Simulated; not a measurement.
**Stability checks on a candidate for MnPd**

It was relaxed at this level from a Materials Project cell.

Theory: DFT PBE, scalar-relativistic, plane waves, PAW. Plane waves to 420 eV, an 18×18×18 mesh through Γ for the 2-atom cell and 0.10 eV Gaussian smearing; collinear spin.

```cif
data_structure
_symmetry_space_group_name_H-M 'Pm-3m'
_symmetry_Int_Tables_number 221
_cell_length_a 3.1220
_cell_length_b 3.1220
_cell_length_c 3.1220
_cell_angle_alpha 90.000
_cell_angle_beta 90.000
_cell_angle_gamma 90.000
_cell_volume 30.43
loop_
_atom_site_label
_atom_site_type_symbol
_atom_site_symmetry_multiplicity
_atom_site_Wyckoff_symbol
_atom_site_fract_x
_atom_site_fract_y
_atom_site_fract_z
_atom_site_occupancy
Mn1 Mn 1 a 0.00000 0.00000 0.00000 1
Pd1 Pd 1 b 0.50000 0.50000 0.50000 1
```

Energies over the elements count from the elements' standard structures at the same level, with no fitted energy shifts.

**Question.** These tests were run: energy against the elements; phonons at Γ. What do they show?

**Answer.**

```
                       test                        result
energy against the elements                 −0.15 eV/atom
               phonons at Γ  lowest optical mode 195 cm⁻¹
```

It fails none of these tests. Competing phases weren't compared here. Phonons away from Γ weren't computed.

The magnetic state reached may not be the lowest. The run for the phonons used an 18×18×18 k mesh and Gaussian smearing of 0.20 eV. The cell carries site moments Mn 4.0; Pd 0.4 μB.

Wall-clock times, where recorded: PBE single point (2 atoms), 2.6 s; PBE cell relaxation (2 atoms), 70 s; PBE phonon run, 4.3 min. They ran on one thread of Arm Neoverse V2. Launch command: `dft run input.yaml --threads 1 --pin off --max-ram 2560MiB --backend cpu --events-out ev --progress --plain --runs-dir out`. This isn't a like-for-like benchmark. The hosts were shared with other jobs. The program was a development build.
